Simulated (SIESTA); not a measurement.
HgS:

```
Hg S
1.0
     4.14500    0.00000    0.00000
    -2.07250    3.58968    0.00000
     0.00000    0.00000    9.49600
Hg S
3 3
Direct
  0.28020 0.28020 0.00000
  0.00000 0.71980 0.33333
  0.71980 0.00000 0.66667
  0.51110 0.51110 0.50000
  0.00000 0.48890 0.83333
  0.48890 0.00000 0.16667
```

Measurements of this composition are mostly on another form, of space group No. 152.

Program: SIESTA 5.4.2. Alike in all runs: task band structure; no spin polarisation; cell as given; k mesh 8 × 8 × 3; smearing fermi-dirac 0.05 eV; grid cutoff 800 Ry; energy shift 0.003 Ry.

Question: Order these runs on this cell by their pressure, lowest first.
A. level PBEsol; potentials or basis PseudoDojo 0.4 standard (PBEsol files), DZP (energy shift 0.003 Ry; two zetas on semicore shells)
B. level PBE; potentials or basis PseudoDojo 0.4 standard (PBE files), DZP (energy shift 0.003 Ry; two zetas on semicore shells)
C. level LDA; potentials or basis PseudoDojo 0.4 standard (LDA files), DZP (energy shift 0.003 Ry; two zetas on semicore shells)

Answer: C (-1.8 GPa), A (0.4 GPa), B (4.2 GPa).

Caveats: short orbitals over semicore shells can move pressures by several GPa; the basis of atomic orbitals isn't converged, which shifts pressures, moduli and gaps.

Wall times with 6 atoms in the input: PBEsol band structure, 42 s on one thread of Intel Xeon 6975P-C (Granite Rapids); PBE band structure, 45 s on one thread of Intel Xeon 6975P-C (Granite Rapids); LDA band structure, 2 min on one thread of Intel Xeon at 2.5 GHz (Skylake/Cascade Lake). The times give a sense of scale, and aren't a controlled comparison. The hosts were shared with other jobs.
